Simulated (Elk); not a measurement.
## TiFe: computed DOS

```cif
data_structure
_symmetry_space_group_name_H-M 'Pm-3m'
_symmetry_Int_Tables_number 221
_cell_length_a 2.9387
_cell_length_b 2.9387
_cell_length_c 2.9387
_cell_angle_alpha 90.000
_cell_angle_beta 90.000
_cell_angle_gamma 90.000
_cell_volume 25.38
loop_
_atom_site_label
_atom_site_type_symbol
_atom_site_symmetry_multiplicity
_atom_site_Wyckoff_symbol
_atom_site_fract_x
_atom_site_fract_y
_atom_site_fract_z
_atom_site_occupancy
Ti1 Ti 1 a 0.00000 0.00000 0.00000 1
Fe1 Fe 1 b 0.50000 0.50000 0.50000 1
```

The runs use the primitive cell with vectors (2.939, 0.000, 0.000), (0.000, 2.939, 0.000), (0.000, 0.000, 2.939) Å, to which the k mesh refers.

Structure from Materials Project entry mp-305 (possibly hypothetical), not relaxed further.

Spin polarisation is left out, and whether a magnetic state lies lower isn't shown here.

Level of theory: DFT, PBE, all-electron APW+lo, Dirac cores, scalar-relativistic bands (Elk 11.2.3 with local patches).

The runs use a Γ-centred 10×10×10 k mesh, Fermi–Dirac smearing of 0.0272 eV, R·Kmax = 8 on the mean sphere radius, lmax = 10, no spin polarisation; no run of a second program bears this one out, and levels, gaps and moments can depend on Elk's basis and start.

States per eV and cell, averaged over 0.4 eV, from -7.4 to 5.9 eV, with energies (bin centres) from the Fermi level; empty bins are left out. The partial columns, the largest 5 alone, are parts inside the muffin-tin spheres by angular momentum, or the part between the spheres (interstitial), summed over atoms of an element.

```
E (eV)  total  Fe d  Ti d  interstitial  Fe p  Fe s
  -7.4   0.05  0.00  0.00          0.03  0.00  0.01
  -7.0   0.10  0.00  0.00          0.06  0.00  0.02
  -6.6   0.15  0.00  0.00          0.08  0.00  0.03
  -6.2   0.19  0.00  0.00          0.10  0.00  0.04
  -5.8   0.23  0.00  0.00          0.13  0.01  0.05
  -5.4   0.29  0.01  0.01          0.16  0.01  0.06
  -5.0   0.37  0.02  0.01          0.20  0.01  0.07
  -4.7   0.54  0.05  0.04          0.27  0.02  0.10
  -4.3   1.10  0.18  0.15          0.48  0.03  0.18
  -3.9   1.32  0.32  0.22          0.51  0.03  0.16
  -3.5   2.26  0.83  0.41          0.75  0.07  0.08
  -3.1   3.00  1.28  0.52          0.91  0.09  0.05
  -2.7   1.90  0.98  0.30          0.49  0.04  0.02
  -2.3   3.60  2.14  0.61          0.71  0.07  0.01
  -2.0   4.29  2.66  0.71          0.75  0.08  0.01
  -1.6   4.88  3.07  0.68          0.85  0.12  0.03
  -1.2   4.35  2.79  0.54          0.75  0.13  0.02
  -0.8   1.84  1.19  0.18          0.33  0.07  0.01
  -0.4   0.51  0.24  0.07          0.13  0.03  0.01
   0.0   0.65  0.35  0.16          0.10  0.02  0.01
   0.4   2.37  1.36  0.61          0.28  0.05  0.04
   0.7   3.93  1.77  1.45          0.51  0.09  0.05
   1.1   4.01  1.37  1.88          0.56  0.11  0.02
   1.5   3.40  0.88  1.85          0.49  0.09  0.02
   1.9   2.13  0.39  1.38          0.27  0.05  0.01
   2.3   1.53  0.27  1.04          0.17  0.03  0.00
   2.7   2.68  0.47  1.94          0.22  0.02  0.00
   3.1   3.09  0.55  2.26          0.23  0.02  0.00
   3.4   1.04  0.18  0.73          0.10  0.02  0.00
   3.8   0.40  0.08  0.23          0.06  0.02  0.00
   4.2   0.62  0.07  0.38          0.10  0.03  0.00
   4.6   0.93  0.07  0.57          0.17  0.06  0.01
   5.0   0.80  0.08  0.43          0.16  0.06  0.01
   5.4   0.69  0.07  0.33          0.16  0.06  0.01
   5.8   0.62  0.07  0.27          0.16  0.06  0.01
```

Question: Which of the resolved shells contributes most within 0.3 eV of the Fermi level?

Answer: Fe d, with 58 % of all states there; Ti d follows with 24 %.

Question: Where is the centre of the filled Fe d states between -15 eV and the top of the filled states?

Answer: -1.98 eV from the Fermi level.

Cost: the Elk run behind this (2 atoms in its input) took 36 s on one thread (processor not recorded).
